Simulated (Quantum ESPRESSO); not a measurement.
# TaP (I4_1md) in Quantum ESPRESSO: equation of state

How stiff is TaP in PBEsol, and what volume does it want? The cell is scaled to several volumes.

All numbers are computed with Quantum ESPRESSO 7.5; they aren't measurements. Logs are shortened: lines on timing, memory, paths and dates and some standing lists are left out, and cuts for length are marked.

## Step 1: Starting point

The structure is tetragonal, space group I4_1md (No. 109). Conventional cell: a = 3.325 Å, b = 3.325 Å, c = 11.401 Å, α = 90.00°, β = 90.00°, γ = 90.00°. Ta (site symmetry 2mm) is surrounded by 6 P at 2.53 to 2.54 Å. P (site symmetry 2mm) is surrounded by 6 Ta at 2.53 to 2.54 Å.

The cell is a database's computed one.

## Step 2: Single point, PBEsol, 14.81 Å³/atom

File pw.in:

```
&CONTROL
  calculation = 'scf'
  prefix = 'pwscf'
  outdir = './tmp'
  pseudo_dir = './pseudo'
  tstress = .true.
  disk_io = 'nowf'
/
&SYSTEM
  ibrav = 0
  nat = 4
  ntyp = 2
  ecutwfc = 56
  ecutrho = 448
  nbnd = 26
  occupations = 'smearing'
  smearing = 'fd'
  degauss = 0.00367493
/
&ELECTRONS
  conv_thr = 8d-10
  electron_maxstep = 120
  mixing_beta = 0.5
/
ATOMIC_SPECIES
Ta   180.9479 ta_pbesol_v1.uspp.F.UPF
P     30.9738 p_pbesol_v1.5.uspp.F.UPF
CELL_PARAMETERS angstrom
  -1.6285615139    1.6285615139    5.5843231210
   1.6285615139   -1.6285615139    5.5843231210
   1.6285615139    1.6285615139   -5.5843231210
ATOMIC_POSITIONS crystal
Ta     0.7495844200    0.7495844200    0.0000000000
Ta     0.4995844200    0.9995844200    0.5000000000
P      0.1664175700    0.1664175700    0.0000000000
P      0.9164175700    0.4164175700    0.5000000000
K_POINTS automatic
11 11 11 0 0 0
```

Potentials or basis: GBRV 1.5 PBEsol.

Command:

```sh
> OMP_NUM_THREADS=1 mpirun -n 2 pw.x -nk 2 -in pw.in > pw.out
```

pw.out:

```text
This program is part of the open-source Quantum ESPRESSO suite
     for quantum simulation of materials; please cite
         "P. Giannozzi et al., J. Phys.:Condens. Matter 21 395502 (2009);
         "P. Giannozzi et al., J. Phys.:Condens. Matter 29 465901 (2017);
         "P. Giannozzi et al., J. Chem. Phys. 152 154105 (2020);
     in publications or presentations arising from this work. More details at

     Message from routine setup:
     using ibrav=0 with symmetry is DISCOURAGED, use correct ibrav instead

     K-points division:     npool     =       2
     Subspace diagonalization in iterative solution of the eigenvalue problem:
     a serial algorithm will be used

     G-vector sticks info
     --------------------
     sticks:   dense  smooth     PW     G-vecs:    dense   smooth      PW
     Sum        3287    1639    527                64143    22631    4145

     Using Slab Decomposition

     bravais-lattice index     =            0
     lattice parameter (alat)  =      11.4151  a.u.
     unit-cell volume          =     399.7933 (a.u.)^3
     number of atoms/cell      =            4
     number of atomic types    =            2
     number of electrons       =        36.00
     number of Kohn-Sham states=           26
     kinetic-energy cutoff     =      56.0000  Ry
     charge density cutoff     =     448.0000  Ry
     scf convergence threshold =      8.0E-10
     mixing beta               =       0.5000
     number of iterations used =            8  plain     mixing
     Exchange-correlation= SLA  PW   PSX  PSC
                           (   1   4  10   8   0   0   0)

     celldm(1)=  11.415117  celldm(2)=   0.000000  celldm(3)=   0.000000
     celldm(4)=   0.000000  celldm(5)=   0.000000  celldm(6)=   0.000000

     crystal axes: (cart. coord. in units of alat)
               a(1) = (  -0.269602   0.269602   0.924462 )
               a(2) = (   0.269602  -0.269602   0.924462 )
               a(3) = (   0.269602   0.269602  -0.924462 )

     reciprocal axes: (cart. coord. in units 2 pi/alat)
               b(1) = (  0.000000  1.854588  0.540855 )
               b(2) = (  1.854588  0.000000  0.540855 )
               b(3) = (  1.854588  1.854588  0.000000 )

     PseudoPot. # 1 for Ta read from file:
     ta_pbesol_v1.uspp.F.UPF
     Pseudo is Ultrasoft + core correction, Zval = 13.0
     Generated by new atomic code, or converted to UPF format
     Using radial grid of  921 points,  7 beta functions with:
                l(1) =   0
                l(2) =   0
                l(3) =   1
                l(4) =   1
                l(5) =   2
                l(6) =   2
                l(7) =   3
     Q(r) pseudized with  6 coefficients,  rinner =    1.300   1.300   1.300
                                                       1.300   1.300   1.300
                                                       1.300

     PseudoPot. # 2 for P  read from file:
     p_pbesol_v1.5.uspp.F.UPF
     Pseudo is Ultrasoft + core correction, Zval =  5.0
     Generated by new atomic code, or converted to UPF format
     Using radial grid of  903 points,  6 beta functions with:
                l(1) =   0
                l(2) =   0
                l(3) =   1
                l(4) =   1
                l(5) =   2
                l(6) =   2
     Q(r) pseudized with  8 coefficients,  rinner =    1.300   1.300   1.300
                                                       1.300   1.300

     atomic species   valence    mass     pseudopotential
     Ta               13.00   180.94790     Ta( 1.00)
     P                 5.00    30.97380     P ( 1.00)

      8 Sym. Ops. (no inversion) found ( 4 have fractional translation)

   Cartesian axes

     site n.     atom                  positions (alat units)
         1        Ta     tau(   1) = (  -0.0000000  -0.0000000   1.3859245  )
         2        Ta     tau(   2) = (   0.2696017  -0.0000000   0.9236935  )
         3        P      tau(   3) = (   0.0000000   0.0000000   0.3076934  )
         4        P      tau(   4) = (   0.0000000   0.2696017   0.7699244  )

     number of k points=   126  Fermi-Dirac smearing, width (Ry)=  0.0037

     Number of k-points >= 100: set verbosity='high' to print them.

     Dense  grid:    64143 G-vectors     FFT dimensions: (  80,  80,  80)

     Smooth grid:    22631 G-vectors     FFT dimensions: (  60,  60,  60)

     Initial potential from superposition of free atoms

     starting charge      35.9977, renormalised to      36.0000

     negative rho (up, down):  1.861E-01 0.000E+00
     Starting wfcs are   34 randomized atomic wfcs

     Self-consistent Calculation

     iteration #  1     ecut=    56.00 Ry     beta= 0.50
     Davidson diagonalization with overlap
     ethr =  1.00E-02,  avg # of iterations =  3.3

     Threshold (ethr) on eigenvalues was too large:
     Diagonalizing with lowered threshold

     Davidson diagonalization with overlap
     ethr =  2.58E-04,  avg # of iterations =  3.7

     negative rho (up, down):  1.914E-01 0.000E+00

     total energy              =    -314.73974286 Ry
     estimated scf accuracy    <       0.10111643 Ry

     iteration #  2     ecut=    56.00 Ry     beta= 0.50
     Davidson diagonalization with overlap
     ethr =  2.81E-04,  avg # of iterations =  2.0

     negative rho (up, down):  1.941E-01 0.000E+00

     total energy              =    -314.76087738 Ry
     estimated scf accuracy    <       0.01499171 Ry

     iteration #  3     ecut=    56.00 Ry     beta= 0.50
     Davidson diagonalization with overlap
     ethr =  4.16E-05,  avg # of iterations =  2.5

     negative rho (up, down):  1.972E-01 0.000E+00

     total energy              =    -314.76265799 Ry
     estimated scf accuracy    <       0.00183829 Ry

     iteration #  4     ecut=    56.00 Ry     beta= 0.50
     Davidson diagonalization with overlap
     ethr =  5.11E-06,  avg # of iterations =  4.0

     negative rho (up, down):  1.976E-01 0.000E+00

     total energy              =    -314.76272546 Ry
     estimated scf accuracy    <       0.00008621 Ry

     iteration #  5     ecut=    56.00 Ry     beta= 0.50
     Davidson diagonalization with overlap
     ethr =  2.39E-07,  avg # of iterations =  5.7

     negative rho (up, down):  1.977E-01 0.000E+00

     total energy              =    -314.76279468 Ry
     estimated scf accuracy    <       0.00000292 Ry

     iteration #  6     ecut=    56.00 Ry     beta= 0.50
     Davidson diagonalization with overlap
     ethr =  8.10E-09,  avg # of iterations =  4.5

     negative rho (up, down):  1.977E-01 0.000E+00

     total energy              =    -314.76279635 Ry
     estimated scf accuracy    <       0.00000017 Ry

     iteration #  7     ecut=    56.00 Ry     beta= 0.50
     Davidson diagonalization with overlap
     ethr =  4.85E-10,  avg # of iterations =  3.5

     negative rho (up, down):  1.977E-01 0.000E+00

     total energy              =    -314.76279641 Ry
     estimated scf accuracy    <       0.00000006 Ry

     iteration #  8     ecut=    56.00 Ry     beta= 0.50
     Davidson diagonalization with overlap
     ethr =  1.79E-10,  avg # of iterations =  2.2

     negative rho (up, down):  1.977E-01 0.000E+00

     total energy              =    -314.76279643 Ry
     estimated scf accuracy    <       0.00000001 Ry

     iteration #  9     ecut=    56.00 Ry     beta= 0.50
     Davidson diagonalization with overlap
     ethr =  2.94E-11,  avg # of iterations =  2.9

     negative rho (up, down):  1.977E-01 0.000E+00

     End of self-consistent calculation

     Number of k-points >= 100: set verbosity='high' to print the bands.

     the Fermi energy is    16.9823 ev

!    total energy              =    -314.76279644 Ry
     estimated scf accuracy    <          2.7E-11 Ry
     smearing contrib. (-TS)   =      -0.00028467 Ry
     internal energy E=F+TS    =    -314.76251177 Ry

     The total energy is F=E-TS. E is the sum of the following terms:
     one-electron contribution =     -32.54083406 Ry
     hartree contribution      =      35.60830344 Ry
     xc contribution           =     -96.40264976 Ry
     ewald contribution        =    -221.42733140 Ry

     convergence has been achieved in   9 iterations

     Computing stress (Cartesian axis) and pressure

     negative rho (up, down):  1.977E-01 0.000E+00
          total   stress  (Ry/bohr**3)                   (kbar)     P=      102.40
   0.00075945   0.00000000   0.00000000          111.72        0.00        0.00
   0.00000000   0.00075945   0.00000000            0.00      111.72        0.00
  -0.00000000   0.00000000   0.00056950           -0.00        0.00       83.78

=------------------------------------------------------------------------------=
   JOB DONE.
=------------------------------------------------------------------------------=
```

Run time: 3.9 min. Hardware: 2 MPI ranks of Intel Xeon Platinum 8259CL at 2.50GHz (Skylake/Cascade Lake), shared host; peak memory 0.7 GiB.

Results:

* Free energy: -4282.5660 eV
* Pressure: 10.2 GPa
* Band gap on the k mesh: none (metal or under the smearing width)

## Step 3: Single point, PBEsol, 15.13 Å³/atom

pw.in, as its differences from that of step 2:

```diff
@@ -28,5 +28,5 @@
 CELL_PARAMETERS angstrom
-  -1.6285615139    1.6285615139    5.5843231210
-   1.6285615139   -1.6285615139    5.5843231210
-   1.6285615139    1.6285615139   -5.5843231210
+  -1.6400306348    1.6400306348    5.6236506359
+   1.6400306348   -1.6400306348    5.6236506359
+   1.6400306348    1.6400306348   -5.6236506359
 ATOMIC_POSITIONS crystal
```

Potentials or basis: GBRV 1.5 PBEsol.

Command:

```sh
> OMP_NUM_THREADS=1 mpirun -n 2 pw.x -nk 2 -in pw.in > pw.out
```

Run time: 4 min. Hardware: 2 MPI ranks of Intel Xeon Platinum 8259CL at 2.50GHz (Skylake/Cascade Lake), shared host; peak memory 0.72 GiB.

The run converged. Its results:

```
Free energy            : -4282.6254 eV
Pressure               : 4.9 GPa
Band gap on the k mesh : none (metal or under the smearing width)
```

## Step 4: Single point, PBEsol, 15.44 Å³/atom

pw.in, as its differences from that of step 3:

```diff
@@ -28,5 +28,5 @@
 CELL_PARAMETERS angstrom
-  -1.6400306348    1.6400306348    5.6236506359
-   1.6400306348   -1.6400306348    5.6236506359
-   1.6400306348    1.6400306348   -5.6236506359
+  -1.6513415484    1.6513415484    5.6624356590
+   1.6513415484   -1.6513415484    5.6624356590
+   1.6513415484    1.6513415484   -5.6624356590
 ATOMIC_POSITIONS crystal
```

Command:

```sh
> OMP_NUM_THREADS=1 mpirun -n 2 pw.x -nk 2 -in pw.in > pw.out
```

It took 3.9 min on 2 MPI ranks of Intel Xeon Platinum 8259CL at 2.50GHz (Skylake/Cascade Lake), shared host; peak memory 0.74 GiB.

It converged, with:

| Property | Result |
| --- | --- |
| Free energy | -4282.6451 eV |
| Pressure | 0.1 GPa |
| Band gap on the k mesh | none (metal or under the smearing width) |

## Step 5: Single point, PBEsol, 15.76 Å³/atom

pw.in, as its differences from that of step 4:

```diff
@@ -28,5 +28,5 @@
 CELL_PARAMETERS angstrom
-  -1.6513415484    1.6513415484    5.6624356590
-   1.6513415484   -1.6513415484    5.6624356590
-   1.6513415484    1.6513415484   -5.6624356590
+  -1.6624996000    1.6624996000    5.7006965200
+   1.6624996000   -1.6624996000    5.7006965200
+   1.6624996000    1.6624996000   -5.7006965200
 ATOMIC_POSITIONS crystal
```

Command:

```sh
> OMP_NUM_THREADS=1 mpirun -n 2 pw.x -nk 2 -in pw.in > pw.out
```

Wall time 3.8 min (2 MPI ranks of Intel Xeon Platinum 8259CL at 2.50GHz (Skylake/Cascade Lake), shared host); peak memory 0.74 GiB.

Results (log left out):

* Free energy: -4282.6291 eV
* Pressure: -4.2 GPa
* Band gap on the k mesh: none (metal or under the smearing width)

## Step 6: Single point, PBEsol, 16.07 Å³/atom

pw.in, as its differences from that of step 5:

```diff
@@ -28,5 +28,5 @@
 CELL_PARAMETERS angstrom
-  -1.6624996000    1.6624996000    5.7006965200
-   1.6624996000   -1.6624996000    5.7006965200
-   1.6624996000    1.6624996000   -5.7006965200
+  -1.6735098520    1.6735098520    5.7384505773
+   1.6735098520   -1.6735098520    5.7384505773
+   1.6735098520    1.6735098520   -5.7384505773
 ATOMIC_POSITIONS crystal
```

Potentials or basis: GBRV 1.5 PBEsol.

Command:

```sh
> OMP_NUM_THREADS=1 mpirun -n 2 pw.x -nk 2 -in pw.in > pw.out
```

It took 3.7 min on 2 MPI ranks of Intel Xeon Platinum 8259CL at 2.50GHz (Skylake/Cascade Lake), shared host; peak memory 0.76 GiB.

It converged, with:

```
Free energy            : -4282.5809 eV
Pressure               : -8.0 GPa
Band gap on the k mesh : none (metal or under the smearing width)
```

## Step 7: Single point, PBEsol, 16.39 Å³/atom

pw.in, as its differences from that of step 6:

```diff
@@ -28,5 +28,5 @@
 CELL_PARAMETERS angstrom
-  -1.6735098520    1.6735098520    5.7384505773
-   1.6735098520   -1.6735098520    5.7384505773
-   1.6735098520    1.6735098520   -5.7384505773
+  -1.6843771036    1.6843771036    5.7757142876
+   1.6843771036   -1.6843771036    5.7757142876
+   1.6843771036    1.6843771036   -5.7757142876
 ATOMIC_POSITIONS crystal
```

Command:

```sh
> OMP_NUM_THREADS=1 mpirun -n 2 pw.x -nk 2 -in pw.in > pw.out
```

Run time: 3.6 min. Hardware: 2 MPI ranks of Intel Xeon Platinum 8259CL at 2.50GHz (Skylake/Cascade Lake), shared host; peak memory 0.76 GiB.

It converged, with:

| Property | Result |
| --- | --- |
| Free energy | -4282.5040 eV |
| Pressure | -11.5 GPa |
| Band gap on the k mesh | none (metal or under the smearing width) |

## Step 8: Single point, PBEsol, 16.70 Å³/atom

pw.in, as its differences from that of step 7:

```diff
@@ -28,5 +28,5 @@
 CELL_PARAMETERS angstrom
-  -1.6843771036    1.6843771036    5.7757142876
-   1.6843771036   -1.6843771036    5.7757142876
-   1.6843771036    1.6843771036   -5.7757142876
+  -1.6951059094    1.6951059094    5.8125032685
+   1.6951059094   -1.6951059094    5.8125032685
+   1.6951059094    1.6951059094   -5.8125032685
 ATOMIC_POSITIONS crystal
```

Command:

```sh
> OMP_NUM_THREADS=1 mpirun -n 2 pw.x -nk 2 -in pw.in > pw.out
```

It took 3.9 min on 2 MPI ranks of Intel Xeon Platinum 8259CL at 2.50GHz (Skylake/Cascade Lake), shared host; peak memory 0.82 GiB.

The run converged. Its results:

| Quantity | Value |
| --- | --- |
| Free energy | -4282.4012 eV |
| Pressure | -14.6 GPa |
| Band gap on the k mesh | none (metal or under the smearing width) |

## Step 9: Equation of state, PBEsol

Potentials or basis: GBRV 1.5 PBEsol.

No new run: the results of the series are fitted here.

Results:

| Item | Value |
| --- | --- |
| Equilibrium volume | 15.45 Å³/atom |
| Bulk modulus at fixed shape and positions | 222 GPa |
| Pressure derivative of the bulk modulus | 4.3 |

Energy against volume, from the lowest point:
| volume (Å³/atom) | energy (meV/atom) |
| --- | --- |
| 14.811 | 19.77 |
| 15.126 | 4.92 |
| 15.441 | 0.00 |
| 15.756 | 4.01 |
| 16.071 | 16.04 |
| 16.386 | 35.28 |
| 16.702 | 60.99 |

Caveat: the cell was scaled at fixed shape and fractional positions, which overstates the stiffness of a crystal with free parameters, most of all of layers and chains. The run has no spin-orbit coupling, so splittings on Ta are missing.
